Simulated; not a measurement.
# MoSe2 (R3m): one cell, many starting occupations (series 2)

Task: map the metastable states of MoSe2 (R3m) by varying the start. Cell and atoms stay fixed.

Computed with an electronic-structure code (DFT PBEsol without U, plane waves, PAW, unless a step's input says otherwise).

## 1. The system as given

Symmetry: R3m, No. 160, trigonal system. The conventional cell has a = 3.292 Å, b = 3.292 Å, c = 19.392 Å, α = 90.00°, β = 90.00°, γ = 120.00°. Mo (site symmetry 3m) is surrounded by 6 Se at 2.49 Å. Se (site symmetry 3m) has 3 Mo at 2.49 Å as nearest neighbours.

Structure file:

```cif
data_structure
_symmetry_space_group_name_H-M 'P 1'
_symmetry_Int_Tables_number 1
_cell_length_a 6.7376
_cell_length_b 6.7376
_cell_length_c 6.7376
_cell_angle_alpha 28.281
_cell_angle_beta 28.281
_cell_angle_gamma 28.281
_cell_volume 60.67
loop_
_atom_site_label
_atom_site_type_symbol
_atom_site_fract_x
_atom_site_fract_y
_atom_site_fract_z
_atom_site_occupancy
Mo1 Mo 0.66670 0.66670 0.66670 1
Se1 Se 0.25037 0.25037 0.25037 1
Se2 Se 0.41670 0.41670 0.41670 1
```

Magnetic order typed: ferromagnetic.

The runs: random orbitals: single harmonics, second filling; random orbitals: fully mixed, first filling; random orbitals: single harmonics, first filling; random orbitals: fully mixed, one electron more; random orbitals: drawn by pairs, first filling.

An earlier series on this cell reached its lowest free state from «from atoms, symmetry kept, no search», perhaps among other starts (it ended without moments).

## 2. Random orbitals: single harmonics, second filling

File input.yaml:

```yaml
crystal:
  lattice:
    - [1.64600053, 0.95031885, 6.46399837]
    - [-1.64600053, 0.95031885, 6.46399837]
    - [0.0, -1.9006377, 6.46399837]
  atoms:
    - { symbol: Mo, position: [0.6667, 0.6667, 0.6667], spin: 0.3 }
    - { symbol: Se, position: [0.2503666667, 0.2503666667, 0.2503666667] }
    - { symbol: Se, position: [0.4167, 0.4167, 0.4167] }
basis:
  ecutwfc: 420
  ecutrho_ratio: 4
kpoints:
  mp_grid: { grid: [7, 7, 7] }
hamiltonian:
  xc: pbesol
  hubbard:
    sites:
      - { site: 0, l: d, u_eff: 0.0, starting_ns: [{ spin: up, occupation_matrix: s0up }, { spin: down, occupation_matrix: s0down }] }
    occupation_matrices:
      s0up:
        matrix:
          - [0.97, 0.0, 0.0, 0.0, 0.0]
          - [0.0, 0.02, 0.0, 0.0, 0.0]
          - [0.0, 0.0, 0.02, 0.0, 0.0]
          - [0.0, 0.0, 0.0, 0.02, 0.0]
          - [0.0, 0.0, 0.0, 0.0, 0.02]
      s0down:
        matrix:
          - [0.02, 0.0, 0.0, 0.0, 0.0]
          - [0.0, 0.02, 0.0, 0.0, 0.0]
          - [0.0, 0.0, 0.02, 0.0, 0.0]
          - [0.0, 0.0, 0.0, 0.02, 0.0]
          - [0.0, 0.0, 0.0, 0.0, 0.97]
    ns_hold: until_converged
scf:
  occupations: { method: gaussian, width: 0.05 }
  lower_state_search: "off"
  max_iter: 150
output:
  forces: true
  stress: true
  eigenvalues: true
  populations: true
  hubbard: { sites: [{ site: 0, l: d }] }
magnetization:
  spin_polarized: true
```

The typed matrices put 0.97 on the chosen orbitals and 0.02 on the others, and are held until the SCF converges, then released.

Run with:

```bash
$ dft run input.yaml --threads 2 --pin off --max-ram 3072MiB --backend cpu --events-out ev --progress --plain --runs-dir out
```

Log (excerpt; [...] marks lines left out):

```text
Warning: crystal.symmetry: narrowed to the stabiliser of the occupation matrices — unitary ops 6 → 2; lowered by the specified shell (site 0, l: d); largest admitted image defect 4.4e-16, smallest excluded 7.1e-1 — at a splitting's scale: the group the occupation matrices' own texture admits
Warning: RAYON_NUM_THREADS=2 ignored (pool sized by the plan → 2); use --threads N
[...]
Mo: projections on atomic orbitals take those of the free atom [Ar 3d10] 4s2 4p6 4d5 5s1, of charge +0.00 (hamiltonian.pseudopotentials.projection_atoms); the dataset's partial waves leave at most 6.0e-6 of an orbital's norm unspanned inside its sphere
Se: projections on atomic orbitals take those of the free atom [Ar] 3d10 4s2 4p4, of charge +0.00 (hamiltonian.pseudopotentials.projection_atoms); the dataset's partial waves leave at most 2.3e-6 of an orbital's norm unspanned inside its sphere
[...]
Pseudopotentials: kind: paw
Pseudopotential: Mo, paw, valence charge 14, recommended cutoff 420 eV (normal), Mo.paw
Pseudopotential: Se, paw, valence charge 16, recommended cutoff 420 eV (normal), Se.paw
Functional definition: PBEsol
[...]
WARN: the starting moments were not kept: the SCF closed with an absolute magnetisation of 4.2e-6 μB, where they sum to 0.3 μB in size (1 site). That is at most 0.1 of that sum. Measured as dr2_m measures the in/out step, that magnetisation stands 2.1e-12 eV from none, at or under the [...]
WARN: hamiltonian.hubbard: on 2 of 2 specified blocks the occupation matrix of this SCF's result fails the test of the specified filling. At site 0 ↑ (sites count from 0 in the list of atoms of the cell that this SCF solves) the least filled combination of the orbitals specified full has [...]
--- Stress (GPa, compression-positive) ---
        1.092950       0.000000       0.000000
        0.000000       1.092950      -0.000000
        0.000000      -0.000000       6.467209
  P = ⅓ Tr σ = 2.8844 GPa (28.844 kbar)
--- Band table (eV; the first three rows and the last of 200) ---
[...]
Occupation matrices written to <dir>
--- Löwdin populations: 3 sites ---
  site symbol       q [e]    m [muB]
     0     Mo     13.7971    -0.0000
     1     Se     16.0162     0.0000
     2     Se     16.0138     0.0000
  spilling = 0.003756 (of n_electrons = 46.000000)
--- Occupation matrices: 1 shell (run DFT+U table (all-electron-ortho-atomic); ε = 2.00e-2, provisional) ---
  Mo0 d_4D: site group C3v (3m)
  Mo0 d_4D up     Tr n = 2.6596  λ = 0.498 0.498 0.541 0.541 0.580  [2× xz 0.50 E(1.00) | 2× x2-y2 0.50 E(1.00) | z2 1.00 A1(1.00)]
  Mo0 d_4D dn     Tr n = 2.6596  λ = 0.498 0.498 0.541 0.541 0.580  [2× xz 0.50 E(1.00) | 2× x2-y2 0.50 E(1.00) | z2 1.00 A1(1.00)]
  specified occupation → Mo0 d_4D up: matrix, ‖Δ‖_F = 1.0738, Tr Δ = -1.6096, displaced = 1.1945, d_λ = 1.0738; orbital distance = 0.0000
  specified occupation → Mo0 d_4D dn: matrix, ‖Δ‖_F = 1.1077, Tr Δ = -1.6096, displaced = 1.2334, d_λ = 1.0738; orbital distance = 1.4142
  Tr n, λ and their labels are of the run-group-symmetrised matrices; stabiliser: 12 of 12 elements of G0×{1,Θ} (closed), max defect 2.0e-6 at τ = 4.2e-3
```

It took 39 s on 2 threads of Intel Xeon 6975P-C (Granite Rapids), shared host; peak memory 0.68 GiB.

It ends with a gap on the mesh of 1.04 eV, pressure 2.9 GPa, no moment over 0.05 μB in any sphere, largest force component 0.81 eV/Å, 2 symmetry operations imposed. The program reports that the typed filling wasn't kept.

How the shells are filled (orbitals counted by the eigenvalues of the occupation matrices):

| shell | channel | electrons | over 0.8 | 0.2 to 0.8 | under 0.2 |
| --- | --- | --- | --- | --- | --- |
| Mo 4d (atom 1) | up | 2.66 | 0 | 5 | 0 |
| Mo 4d (atom 1) | down | 2.66 | 0 | 5 | 0 |

## 3. Random orbitals: fully mixed, first filling

Edit input.yaml of step 2 so:

```diff
@@ -6,3 +6,3 @@
   atoms:
-    - { symbol: Mo, position: [0.6667, 0.6667, 0.6667], spin: 0.3 }
+    - { symbol: Mo, position: [0.6667, 0.6667, 0.6667], spin: 2.0 }
     - { symbol: Se, position: [0.2503666667, 0.2503666667, 0.2503666667] }
@@ -22,7 +22,7 @@
         matrix:
-          - [0.97, 0.0, 0.0, 0.0, 0.0]
-          - [0.0, 0.02, 0.0, 0.0, 0.0]
-          - [0.0, 0.0, 0.02, 0.0, 0.0]
-          - [0.0, 0.0, 0.0, 0.02, 0.0]
-          - [0.0, 0.0, 0.0, 0.0, 0.02]
+          - [0.12314, 0.16394, 0.09641, 0.21236, -0.07797]
+          - [0.16394, 0.38872, 0.06782, 0.19945, -0.37825]
+          - [0.09641, 0.06782, 0.17759, 0.30757, 0.12801]
+          - [0.21236, 0.19945, 0.30757, 0.63353, 0.16419]
+          - [-0.07797, -0.37825, 0.12801, 0.16419, 0.67701]
       s0down:
@@ -33,4 +33,4 @@
           - [0.0, 0.0, 0.0, 0.02, 0.0]
-          - [0.0, 0.0, 0.0, 0.0, 0.97]
-    ns_hold: until_converged
+          - [0.0, 0.0, 0.0, 0.0, 0.02]
+    ns_hold: { iters: 12 }
 scf:
```

The typed matrices are held for 12 cycles.

Run with:

```bash
$ dft run input.yaml --threads 2 --pin off --max-ram 3072MiB --backend cpu --events-out ev --progress --plain --runs-dir out
```

Log (excerpt; [...] marks lines left out):

```text
Warning: crystal.symmetry: narrowed to the stabiliser of the occupation matrices — unitary ops 6 → 1; lowered by the specified shell (site 0, l: d); largest admitted image defect 2.2e-16, smallest excluded 3.7e-1 — at a splitting's scale: the group the occupation matrices' own texture admits
Warning: RAYON_NUM_THREADS=2 ignored (pool sized by the plan → 2); use --threads N
[...]
Mo: projections on atomic orbitals take those of the free atom [Ar 3d10] 4s2 4p6 4d5 5s1, of charge +0.00 (hamiltonian.pseudopotentials.projection_atoms); the dataset's partial waves leave at most 6.0e-6 of an orbital's norm unspanned inside its sphere
Se: projections on atomic orbitals take those of the free atom [Ar] 3d10 4s2 4p4, of charge +0.00 (hamiltonian.pseudopotentials.projection_atoms); the dataset's partial waves leave at most 2.3e-6 of an orbital's norm unspanned inside its sphere
[...]
WARN: the starting moments were not kept: the SCF closed with an absolute magnetisation of 5.6e-6 μB, where they sum to 2 μB in size (1 site). That is at most 0.1 of that sum. Measured as dr2_m measures the in/out step, that magnetisation stands 3.5e-12 eV from none, at or under the [...]
WARN: hamiltonian.hubbard: on 2 of 2 specified blocks the occupation matrix of this SCF's result fails the test of the specified filling. At site 0 ↑ (sites count from 0 in the list of atoms of the cell that this SCF solves) the least filled combination of the orbitals specified full has [...]
--- Löwdin populations: 3 sites ---
  site symbol       q [e]    m [muB]
     0     Mo     13.7972    -0.0000
     1     Se     16.0162     0.0000
     2     Se     16.0138     0.0000
  spilling = 0.003756 (of n_electrons = 46.000000)
--- Occupation matrices: 1 shell (run DFT+U table (all-electron-ortho-atomic); ε = 2.00e-2, provisional) ---
  Mo0 d_4D: site group C3v (3m)
  Mo0 d_4D up     Tr n = 2.6596  λ = 0.498 0.498 0.541 0.541 0.580  [2× xz 0.50 E(1.00) | 2× x2-y2 0.50 E(1.00) | z2 1.00 A1(1.00)]
  Mo0 d_4D dn     Tr n = 2.6596  λ = 0.498 0.498 0.541 0.541 0.580  [2× xz 0.50 E(1.00) | 2× xy 0.50 E(1.00) | z2 1.00 A1(1.00)]
  specified occupation → Mo0 d_4D up: matrix, ‖Δ‖_F = 1.0845, Tr Δ = -0.6596, displaced = 1.2077, d_λ = 1.0319; orbital distance = 1.3945
  specified occupation → Mo0 d_4D dn: matrix, ‖Δ‖_F = 1.1468, Tr Δ = -2.5596, displaced = 1.2798, d_λ = 1.1468; orbital distance = 0.0000
  Tr n, λ and their labels are of the run-group-symmetrised matrices; stabiliser: 12 of 12 elements of G0×{1,Θ} (closed), max defect 1.8e-6 at τ = 4.2e-3
```

Run time: 62 s. Hardware: 2 threads of Intel Xeon 6975P-C (Granite Rapids), shared host; peak memory 0.9 GiB.

End state: a gap on the mesh of 1.04 eV, pressure 2.9 GPa, no moment over 0.05 μB in any sphere, largest force component 0.81 eV/Å, 1 symmetry operation imposed. The program reports that the typed filling wasn't kept.

The shells' filling, with natural orbitals sorted by occupation:

| shell | channel | electrons | over 0.8 | 0.2 to 0.8 | under 0.2 |
| --- | --- | --- | --- | --- | --- |
| Mo 4d (atom 1) | up | 2.66 | 0 | 5 | 0 |
| Mo 4d (atom 1) | down | 2.66 | 0 | 5 | 0 |

(Continued in part 2 of 3.)
